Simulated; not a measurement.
# TaRu: checking an input

We look at TaRu: a measured crystal structure (space group P4/mmm), with 2 atoms per cell. Source: COD entry 1522771; the sample's temperature and pressure aren't taken into account, and it need not be the stable phase.

Level of theory: DFT, r2SCAN, PAW, plane waves, scalar-relativistic (development build ahead of 0.2.0).

```yaml
crystal:
  lattice:
    - [3.155, 0.0, 0.0]
    - [0.0, 3.155, 0.0]
    - [0.0, 0.0, 3.206]
  atoms:
    - { symbol: Ru, position: [0.0, 0.0, 0.0] }
    - { symbol: Ta, position: [0.5, 0.5, 0.5] }
hamiltonian:
  xc: r2scan
  pseudopotentials: { kind: paw }
basis:
  ecutwfc: 500
kpoints:
  mp_grid: { grid: [8, 8, 8] }
scf:
  occupations: { method: fixed }
  lower_state_search: "off"
  max_iter: 60
output:
  forces: true
  stress: true
```

Command:
```sh
dft run input.yaml --threads 2 --pin off --max-ram 5120MiB --backend cpu --events-out ev --progress --plain --runs-dir out
```

Machine: 2 threads of Intel(R) Xeon(R) 6975P-C (Granite Rapids) (shared host).

Does the program run this input?

No, it refuses it: inconsistent input (scf.occupations.method, magnetization): a σ = 0 step fill (method: fixed, or a smearing width below the step floor) cannot realise an odd electron count (29) without a locked total moment — the per-k integer fill puts the same N_el/2 bands in each spin channel; set magnetization.spin_polarized: true with magnetization.spin_locking.lock_magnetization: hard and an odd magnetization.initial_magnetization (the unpaired electron then fills one channel), or use a smearing method with a finite width, such as fermi_dirac

What has to change?

The setting at fault is “fixed occupations”: with Gaussian smearing of 0.1 eV and the automatic number of bands the same cell converges in 9 iterations, with no gap on the k-mesh. Changes that cure it: Fermi–Dirac smearing of 0.1 eV (9 iterations, free energy shifted by -18.9 meV/atom, zero-width estimate shifted by -1.0 meV/atom, pressure -3.7 GPa against -4.0).
